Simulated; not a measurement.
# Mo2SeS3 (P3m1): reference runs

How does Mo2SeS3 come out in PBE? The cell is run as given and disturbed.

Everything below comes from runs of the program. Logs are shortened: lines on timing, memory, paths and dates and some standing lists are left out, and cuts for length are marked.

### Step 1. The structure

Symmetry: P3m1, No. 156, trigonal system. Conventional cell: a = 3.217 Å, b = 3.217 Å, c = 13.092 Å, α = 90.00°, β = 90.00°, γ = 120.00°. Mo (site symmetry 3m) is surrounded by 3 S at 2.41 Å and 3 Se at 2.52 Å. Around Mo (site symmetry 3m) lie 6 S at 2.41 Å. Se (site symmetry 3m) has 3 Mo at 2.52 Å as nearest neighbours. Around S (site symmetry 3m) lie 3 Mo at 2.41 Å. Around S (site symmetry 3m) lie 3 Mo at 2.41 Å. S (site symmetry 3m) has 3 Mo at 2.41 Å as nearest neighbours.

The cell comes from a database or a generator and needn't be the stable form of this composition.

### Step 2. Single point, PBE

input.yaml reads:

```yaml
crystal:
  lattice:
    - [3.2172830351, 0.0, 0.0]
    - [-1.6086415176, 2.7862488396, 0.0]
    - [0.0, 0.0, 13.09156565]
  atoms:
    - { symbol: Mo, position: [0.0, 0.0, 0.25673034] }
    - { symbol: Mo, position: [0.3333333333, 0.6666666667, 0.74771524] }
    - { symbol: Se, position: [0.3333333333, 0.6666666667, 0.12666645] }
    - { symbol: S, position: [0.3333333333, 0.6666666667, 0.37352606] }
    - { symbol: S, position: [0.0, 0.0, 0.62991674] }
    - { symbol: S, position: [0.0, 0.0, 0.86544516] }
hamiltonian:
  xc: pbe
  pseudopotentials: { kind: paw }
kpoints:
  mp_grid: { grid: [10, 10, 2] }
scf:
  occupations: { method: fermi_dirac, width: 0.05 }
output:
  forces: true
  stress: true
  eigenvalues: true
```

Potentials or basis: built-in PAW.

Command:

```console
$ dft run input.yaml --threads 2 --pin off --max-ram 5120MiB --backend cpu --events-out ev --progress --plain --runs-dir out
```

The program printed:

```text
Warning: RAYON_NUM_THREADS=2 ignored (pool sized by the plan → 2); use --threads N
Engine: dft, x86_64-unknown-linux-gnu
Pseudopotentials: kind: paw
Pseudopotential: Mo, paw, valence charge 14, recommended cutoff 420 eV (normal), Mo.paw
Pseudopotential: Se, paw, valence charge 16, recommended cutoff 420 eV (normal), Se.paw
Pseudopotential: S, paw, valence charge 6, recommended cutoff 420 eV (normal), S.paw
Functional definition: PBE
  parameter kappa = 0.804
  parameter beta = 0.06672455060314922
  exchange = pbe_x(kappa = kappa, mu = beta*pi^2/3)
  correlation = pbe_c(beta = beta)
Crystal: 6 atoms, lattice volume = 117.355 Å³
Basis set: ecut = 420 eV, 2323 PW (Γ), exchange–correlation on 48×48×180 points (8 copies of the dense FFT grid, shifted against one another)
Bands: 38, of which v1, the nominal top of the filled ones, is band 31 counted from 1 (30 counted from 0)
Symmetry: 6 space group operations
Space group: P3m1 (ITA 156), of the structure as read, at distance tolerance 4.9e-5 Å
k-points: 28 of 200 (time reversal used)
Non-local potential: Mo, projectors of the file, l = 0: 3, l = 1: 2, l = 2: 2, l = 3: 1
Non-local potential: Se, projectors of the file, l = 0: 2, l = 1: 2, l = 2: 3, l = 3: 1
Non-local potential: S, projectors of the file, l = 0: 2, l = 1: 2, l = 2: 2
PAW form: soft (Blöchl's): semilocal exchange-correlation on the pseudo side does not see the compensation charge
PAW one-centre angular grid: Mo, 590 points (default); XC on 64 Gauss nodes
PAW one-centre angular grid: Se, 590 points (default); XC on 64 Gauss nodes
PAW one-centre angular grid: S, 110 points (default); XC on 64 Gauss nodes
Initial density: superposition of atomic densities (neutral atoms: chi_scale 0, normalization atom), corrected by the library's trained network
Initial wavefunctions: pseudopotential atomic-orbital guess
Functional: x = pbe(κ = 0.804, μ = 0.2195149727645171), c = pbe(β = 0.06672455060314922)
SCF iter   1: F=—  HF=-18092.265632 eV  |F-HF|=—  |Δ(HF+E_count)|=         —  Δρ=5.40e-3  dr2=5.73e-2  ethr=1.77e-3  ⟨swp⟩=7.2  Hψ=4388  notcnv=0
preconditioner: auto → Resta (q_TF=auto, 2.453 Å⁻¹)  ε∞=8.0  [insulator: Δε(μ)=0.999 eV  Ē_g=7.798 eV  σ=0.050 eV  W_gap=1.00  n_scr=40 (ndim 8)  ℏωp=20.6 eV  f_vac=0.062  D(μ)=0.00/eV (n_scr^D=0)  ε∞_Penn≈8.0]
SCF iter   2: F=—  HF=-18092.269276 eV  |F-HF|=—  |Δ(HF+E_count)|=   3.64e-3  Δρ=2.96e-3  dr2=5.13e-3  ethr=9.25e-5  ⟨swp⟩=1.9  Hψ=1387  notcnv=0  defer=6
SCF iter   3: F=—  HF=-18092.272410 eV  |F-HF|=—  |Δ(HF+E_count)|=   3.13e-3  Δρ=1.45e-3  dr2=1.74e-3  ethr=8.27e-6  ⟨swp⟩=2.4  Hψ=1543  notcnv=0  defer=6
SCF iter   4: F=—  HF=-18092.273392 eV  |F-HF|=—  |Δ(HF+E_count)|=   9.81e-4  Δρ=4.33e-4  dr2=9.07e-4  ethr=2.81e-6  ⟨swp⟩=2.0  Hψ=1510  notcnv=0  defer=6
SCF iter   5: F=—  HF=-18092.273273 eV  |F-HF|=—  |Δ(HF+E_count)|=   1.18e-4  Δρ=1.77e-4  dr2=1.47e-4  ethr=1.46e-6  ⟨swp⟩=2.0  Hψ=1287  notcnv=0  defer=6
SCF iter   6: F=—  HF=-18092.273241 eV  |F-HF|=—  |Δ(HF+E_count)|=   3.26e-5  Δρ=8.80e-5  dr2=3.16e-5  ethr=2.37e-7  ⟨swp⟩=2.0  Hψ=1385  notcnv=0  defer=6
SCF iter   7: F=—  HF=-18092.273224 eV  |F-HF|=—  |Δ(HF+E_count)|=   1.67e-5  Δρ=3.96e-5  dr2=3.66e-6  ethr=5.09e-8  ⟨swp⟩=2.0  Hψ=1863  notcnv=0  defer=9
SCF iter   8: F=—  HF=-18092.273224 eV  |F-HF|=—  |Δ(HF+E_count)|=   4.02e-7  Δρ=2.16e-5  dr2=9.96e-7  ethr=5.90e-9  ⟨swp⟩=2.0  Hψ=1423  notcnv=0  defer=9
SCF iter   9: F=—  HF=-18092.273225 eV  |F-HF|=—  |Δ(HF+E_count)|=   2.36e-7  Δρ=8.47e-6  dr2=1.81e-7  ethr=1.61e-9  ⟨swp⟩=2.0  Hψ=1411  notcnv=0  defer=9
SCF iter  10: F=-18092.273225 eV  HF=-18092.273225 eV  |F-HF|=4.13e-9  |Δ(HF+E_count)|=   5.92e-8  Δρ=3.49e-6  dr2=3.33e-8  ethr=1.61e-10  ⟨swp⟩=6.9  Hψ=3960  notcnv=0
SCF 1 converged in 10 iterations: F = -18092.273225 eV  dr2 = 3.33e-8
SCF converged after 10 iterations
Free energy (F): -18092.273225 eV
Harris-Foulkes:  -18092.273225 eV  (|F-HF|=4.13e-9)
Internal energy: -18092.273221 eV  (E = F + TS)
E sigma→0 (E₀):  -18092.273223 eV
Entropy (-TS):   -0.000003 eV (-0.001 meV/atom)
Fermi energy:    10.713965 eV
--- Per-component energies (eV) ---
  E_band       = -708.933493
  E_kinetic    = 1322.954974
  E_local      = -7789.609784  (includes V_loc(G=0)·N_el)
  E_nonlocal   = -225.343187
  E_hartree    = 3443.282009
  E_xc         = -763.880319
  E_vxc        = -820.411968  (∫ρ·V_xc dr)
  E_paw        = -10114.265611  (= ΣΔE_a)
  E_vpaw       = -83.098063  (= ΣTr[D̂ρ^β])
  E_aug_tail   = -0.000513  (compensation charges beyond the density's cutoff)
  E_ewald      = -3965.410791
  E_smearing   = -0.000003  (= −TS)
  E_closure    = -0.000000  (closes the sum)
  Σ components = -18092.273225   (vs F -18092.273225, Δ=0.00e0)
--- Forces (eV/Å), atoms counted from 1 ---
  atom   1  Mo    -0.00000000     0.00000000     0.05964340
  atom   2  Mo    -0.00000000    -0.00000000     0.00772635
  atom   3  Se     0.00000000     0.00000000    -0.20117976
  atom   4  S      0.00000000     0.00000000     0.14221735
  atom   5  S     -0.00000000    -0.00000000    -0.16247069
  atom   6  S     -0.00000000    -0.00000000     0.15412312
  max |Σ_I F_I| component: 5.98e-5 eV/Å
--- Stress (GPa, compression-positive) ---
        0.782873      -0.000000       0.000000
       -0.000000       0.782873      -0.000000
        0.000000      -0.000000       2.377208
  P = ⅓ Tr σ = 1.3143 GPa (13.143 kbar)
--- Band table (eV; the first three rows and the last of 28) ---
  k-point 0: bands = ["-51.2931", "-50.8555", "-37.4489", "-37.4489", "-37.4061", "-37.4061", "-37.3903", "-25.4103", "-25.2450", "-25.2450", "-25.0194", "-24.8000", "-24.8000", "-4.4831", "-4.3330", "-3.1941", "-2.9689", "3.8250", "4.5760", "6.8729", "6.8729", "7.2166", "7.4793", "7.4793", "7.9816", "7.9816", "8.7723", "8.7723", "8.8540", "9.4696", "10.3014", "12.2788", "12.2788", "12.5737", "12.5737", "12.8101", "12.8101", "13.1789"]
  k-point 1: bands = ["-51.2931", "-50.8555", "-37.4489", "-37.4489", "-37.4061", "-37.4061", "-37.3903", "-25.4103", "-25.2450", "-25.2450", "-25.0194", "-24.8000", "-24.8000", "-4.4509", "-4.3746", "-3.0975", "-3.0576", "4.0042", "4.3163", "6.8729", "6.8729", "7.4793", "7.4793", "7.7812", "7.9818", "7.9818", "8.0594", "8.7721", "8.7721", "9.9184", "10.1623", "12.2783", "12.2783", "12.5747", "12.5747", "12.8118", "12.8118", "13.1765"]
  k-point 2: bands = ["-51.2900", "-50.8524", "-37.4489", "-37.4483", "-37.4063", "-37.4062", "-37.3900", "-25.4039", "-25.2778", "-25.2525", "-25.0127", "-24.8327", "-24.8074", "-4.3405", "-4.1895", "-3.1265", "-2.9102", "3.9873", "4.7399", "6.5707", "6.8622", "7.0202", "7.1788", "7.5894", "7.7430", "7.7632", "8.5297", "8.5840", "9.1340", "9.4874", "10.0875", "12.1393", "12.2758", "12.4099", "12.5296", "12.5984", "12.7181", "12.8820"]
  k-point 27: bands = ["-51.2570", "-50.8196", "-37.4463", "-37.4449", "-37.4079", "-37.4072", "-37.3872", "-25.5123", "-25.4369", "-25.3356", "-25.0654", "-24.9910", "-24.9411", "-2.4725", "-2.2933", "-2.2262", "-2.0298", "4.3339", "4.7050", "4.8391", "5.0860", "5.8027", "6.0764", "6.1238", "6.3846", "6.8252", "6.9561", "7.6513", "7.8733", "9.4235", "9.8262", "11.2470", "11.7066", "12.7016", "12.7510", "12.9554", "13.2060", "14.2443"]
```

Run time: 4.7 s. Hardware: 2 threads of Intel Xeon at 2.80GHz (Skylake/Cascade Lake), shared host; peak memory 0.48 GiB.

Results:

```yaml
Free_energy: -18092.2732 eV
Pressure: 1.3 GPa
Largest_force: 0.201 eV/Å
Band_gap_on_the_k_mesh: 0.94 eV, indirect (least direct gap 1.41 eV)
```

Forces on the atoms (eV/Å):
```
Mo   0.000  0.000  0.060
Mo   0.000  0.000  0.008
Se   0.000  0.000 -0.201
S    0.000  0.000  0.142
S    0.000  0.000 -0.162
S    0.000  0.000  0.154
```

Caveat: this functional lacks dispersion, which binds the layers, so the pressure and a relaxed spacing across them are unreliable. A k mesh can miss the band edges.

### Step 3. Single point, PBE (atoms moved at random, drawn with an rms of 0.05 Å)

input.yaml reads:

```yaml
crystal:
  lattice:
    - [3.2172830351, 0.0, 0.0]
    - [-1.6086415176, 2.7862488396, 0.0]
    - [0.0, 0.0, 13.09156565]
  atoms:
    - { symbol: Mo, position: [0.019611, 0.011552, 0.257858] }
    - { symbol: Mo, position: [0.316478, 0.649362, 0.75124] }
    - { symbol: Se, position: [0.346116, 0.680704, 0.126607] }
    - { symbol: S, position: [0.325452, 0.668194, 0.374382] }
    - { symbol: S, position: [-0.009772, 0.002108, 0.628737] }
    - { symbol: S, position: [0.002868, -0.003118, 0.866401] }
hamiltonian:
  xc: pbe
  pseudopotentials: { kind: paw }
kpoints:
  mp_grid: { grid: [10, 10, 2] }
scf:
  occupations: { method: fermi_dirac, width: 0.05 }
output:
  forces: true
  stress: true
  eigenvalues: true
  write_density: true
  write_potential: true
  elf: true
  volumetric_format: npy
```

Potentials or basis: built-in PAW.

Command:

```console
$ dft run input.yaml --threads 2 --pin off --max-ram 5120MiB --backend cpu --events-out ev --progress --plain --runs-dir out
```

The program printed:

```text
Warning: RAYON_NUM_THREADS=2 ignored (pool sized by the plan → 2); use --threads N
[... 10 set-up lines as earlier in the session ...]
Crystal: 6 atoms, lattice volume = 117.355 Å³
Basis set: ecut = 420 eV, 2323 PW (Γ), exchange–correlation on 48×48×180 points (8 copies of the dense FFT grid, shifted against one another)
Bands: 38, of which v1, the nominal top of the filled ones, is band 31 counted from 1 (30 counted from 0)
Symmetry: 1 space group operations
Space group: P1 (ITA 1), of the structure as read, at distance tolerance 4.9e-5 Å
k-points: 104 of 200 (time reversal used)
[... 10 set-up lines as earlier in the session ...]
SCF iter   1: F=—  HF=-18092.175653 eV  |F-HF|=—  |Δ(HF+E_count)|=         —  Δρ=5.46e-3  dr2=7.11e-2  ethr=1.77e-3  ⟨swp⟩=7.4  Hψ=16312  notcnv=0
preconditioner: auto → Resta (q_TF=auto, 2.453 Å⁻¹)  ε∞=8.0  [insulator: Δε(μ)=1.042 eV  Ē_g=7.757 eV  σ=0.050 eV  W_gap=1.00  n_scr=40 (ndim 8)  ℏωp=20.6 eV  f_vac=0.057  D(μ)=0.00/eV (n_scr^D=0)  ε∞_Penn≈8.0]
SCF iter   2: F=—  HF=-18092.178158 eV  |F-HF|=—  |Δ(HF+E_count)|=   2.51e-3  Δρ=3.00e-3  dr2=5.81e-3  ethr=1.15e-4  ⟨swp⟩=2.0  Hψ=5314  notcnv=0  defer=31
SCF iter   3: F=—  HF=-18092.180994 eV  |F-HF|=—  |Δ(HF+E_count)|=   2.84e-3  Δρ=1.58e-3  dr2=2.04e-3  ethr=9.38e-6  ⟨swp⟩=2.3  Hψ=5617  notcnv=0  defer=31
SCF iter   4: F=—  HF=-18092.182122 eV  |F-HF|=—  |Δ(HF+E_count)|=   1.13e-3  Δρ=5.42e-4  dr2=1.31e-3  ethr=3.29e-6  ⟨swp⟩=2.0  Hψ=5545  notcnv=0  defer=31
SCF iter   5: F=—  HF=-18092.181961 eV  |F-HF|=—  |Δ(HF+E_count)|=   1.61e-4  Δρ=1.83e-4  dr2=1.59e-4  ethr=2.11e-6  ⟨swp⟩=2.0  Hψ=4680  notcnv=0  defer=31
SCF iter   6: F=—  HF=-18092.181925 eV  |F-HF|=—  |Δ(HF+E_count)|=   3.57e-5  Δρ=9.68e-5  dr2=3.45e-5  ethr=2.57e-7  ⟨swp⟩=2.0  Hψ=5131  notcnv=0  defer=31
SCF iter   7: F=—  HF=-18092.181913 eV  |F-HF|=—  |Δ(HF+E_count)|=   1.24e-5  Δρ=5.01e-5  dr2=6.12e-6  ethr=5.56e-8  ⟨swp⟩=2.0  Hψ=6926  notcnv=0  defer=38
SCF iter   8: F=—  HF=-18092.181913 eV  |F-HF|=—  |Δ(HF+E_count)|=   1.13e-7  Δρ=2.38e-5  dr2=1.08e-6  ethr=9.87e-9  ⟨swp⟩=2.0  Hψ=5054  notcnv=0  defer=38
SCF iter   9: F=—  HF=-18092.181913 eV  |F-HF|=—  |Δ(HF+E_count)|=   3.45e-7  Δρ=8.63e-6  dr2=1.69e-7  ethr=1.74e-9  ⟨swp⟩=2.0  Hψ=5997  notcnv=0  defer=38
SCF iter  10: F=-18092.181913 eV  HF=-18092.181913 eV  |F-HF|=4.66e-9  |Δ(HF+E_count)|=   8.00e-8  Δρ=3.39e-6  dr2=3.18e-8  ethr=1.61e-10  ⟨swp⟩=11.2  Hψ=24901  notcnv=0
SCF 1 converged in 10 iterations: F = -18092.181913 eV  dr2 = 3.18e-8
SCF converged after 10 iterations
Free energy (F): -18092.181913 eV
Harris-Foulkes:  -18092.181913 eV  (|F-HF|=4.66e-9)
Internal energy: -18092.181911 eV  (E = F + TS)
E sigma→0 (E₀):  -18092.181912 eV
Entropy (-TS):   -0.000002 eV (-0.000 meV/atom)
Fermi energy:    10.713224 eV
--- Per-component energies (eV) ---
  E_band       = -708.159253
  E_kinetic    = 1322.148061
  E_local      = -7761.071684  (includes V_loc(G=0)·N_el)
  E_nonlocal   = -225.315090
  E_hartree    = 3429.577551
  E_xc         = -763.549475
  E_vxc        = -819.970310  (∫ρ·V_xc dr)
  E_paw        = -10114.258778  (= ΣΔE_a)
  E_vpaw       = -83.115474  (= ΣTr[D̂ρ^β])
  E_aug_tail   = -0.000509  (compensation charges beyond the density's cutoff)
  E_ewald      = -3979.711986
  E_smearing   = -0.000002  (= −TS)
  E_closure    = 0.000000  (closes the sum)
  Σ components = -18092.181913   (vs F -18092.181913, Δ=0.00e0)
--- Forces (eV/Å), atoms counted from 1 ---
  atom   1  Mo    -0.93468475    -0.20723935    -0.24674516
  atom   2  Mo     0.34820432     0.86884996    -1.35722328
  atom   3  Se     0.24898670    -0.04052988     0.01620206
  atom   4  S      0.68196295     0.24251576     0.23367039
  atom   5  S      0.04170715    -0.45917001     0.71145609
  atom   6  S     -0.38617471    -0.40442731     0.64270969
  max |Σ_I F_I| component: 6.98e-5 eV/Å
--- Stress (GPa, compression-positive) ---
        0.032542      -0.676746      -0.052353
       -0.676746       0.948529       0.754225
       -0.052353       0.754225       1.195179
  P = ⅓ Tr σ = 0.7254 GPa (7.254 kbar)
--- Band table (eV; the first three rows and the last of 104) ---
  k-point 0: bands = ["-51.2891", "-50.8576", "-37.4477", "-37.4472", "-37.4071", "-37.4046", "-37.3907", "-25.4058", "-25.2412", "-25.2294", "-25.0223", "-24.8084", "-24.7915", "-4.4488", "-4.2999", "-3.2020", "-2.9660", "3.8475", "4.6026", "6.8708", "6.9583", "7.1726", "7.4753", "7.4916", "7.8813", "8.2900", "8.6394", "8.7647", "8.9960", "9.5422", "10.2798", "11.9983", "12.3250", "12.5639", "12.6014", "12.7012", "12.9891", "13.1251"]
  k-point 1: bands = ["-51.2891", "-50.8576", "-37.4477", "-37.4472", "-37.4071", "-37.4046", "-37.3907", "-25.4058", "-25.2412", "-25.2294", "-25.0223", "-24.8084", "-24.7916", "-4.4101", "-4.3492", "-3.1068", "-3.0522", "4.0394", "4.3252", "6.8748", "6.9582", "7.4595", "7.4865", "7.7779", "7.8745", "7.9976", "8.2918", "8.6430", "8.9986", "9.9625", "10.1212", "11.9980", "12.3257", "12.5558", "12.6097", "12.7053", "12.9862", "13.1257"]
  k-point 2: bands = ["-51.2860", "-50.8545", "-37.4476", "-37.4468", "-37.4072", "-37.4047", "-37.3904", "-25.3994", "-25.2733", "-25.2376", "-25.0156", "-24.8373", "-24.8027", "-4.3051", "-4.1562", "-3.1342", "-2.9086", "4.0138", "4.7692", "6.6175", "6.8262", "7.0219", "7.1791", "7.5630", "7.7511", "8.0482", "8.4558", "8.7101", "9.0438", "9.5644", "10.0503", "12.0770", "12.2118", "12.3782", "12.4970", "12.6022", "12.6843", "12.9338"]
  k-point 103: bands = ["-51.2567", "-50.8251", "-37.4472", "-37.4420", "-37.4088", "-37.4053", "-37.3879", "-25.5685", "-25.3395", "-25.3116", "-25.1410", "-24.9510", "-24.8712", "-2.6784", "-2.4210", "-2.3373", "-2.2082", "3.9432", "4.1093", "4.9125", "5.0544", "5.6301", "6.0473", "6.4276", "7.0307", "7.8243", "7.9088", "8.4954", "9.0744", "9.1203", "9.3674", "11.7271", "12.0806", "12.2410", "12.5156", "13.2428", "13.6883", "13.9243"]
```

rho_z.tsv:

```text
# z_ang	rho[e/angstrom^3]
# format = dft-planar-average/11
# lattice	3.217283035	0.000000000	0.000000000
# lattice	-1.608641518	2.786248840	0.000000000
# lattice	0.000000000	0.000000000	13.091565650
# sites	6
# site	42	0.044511111	0.032186747	3.375764935
# site	42	-0.026391373	1.809284119	9.834907779
# site	34	0.018544419	1.896610730	1.657483852
# site	16	-0.027813412	1.861754757	4.901246531
# site	16	-0.034830306	0.005873413	8.231151712
# site	16	0.014242912	-0.008687524	11.342545571
0.000000	3.115570e-2
0.145462	3.772485e-2
0.290924	5.168875e-2
0.436386	7.525133e-2
0.581847	1.113677e-1
0.727309	1.631932e-1
[... 82 lines left out ...]
12.800642	3.706535e-2
12.946104	3.091285e-2
```

Wall time 20 s (2 threads of Intel Xeon at 2.80GHz (Skylake/Cascade Lake), shared host); peak memory 0.68 GiB.

Results:

```
Free energy            : -18092.1819 eV
Pressure               : 0.7 GPa
Largest force          : 1.649 eV/Å
Band gap on the k mesh : 0.98 eV, indirect (least direct gap 1.41 eV)
```

Forces on the atoms (eV/Å):
```
Mo  -0.935 -0.207 -0.247
Mo   0.348  0.869 -1.357
Se   0.249 -0.041  0.016
S    0.682  0.243  0.234
S    0.042 -0.459  0.711
S   -0.386 -0.404  0.643
```

Stress tensor (GPa, compression positive):
```
 0.03 -0.68 -0.05
-0.68  0.95  0.75
-0.05  0.75  1.20
```

A k mesh can miss the band edges.
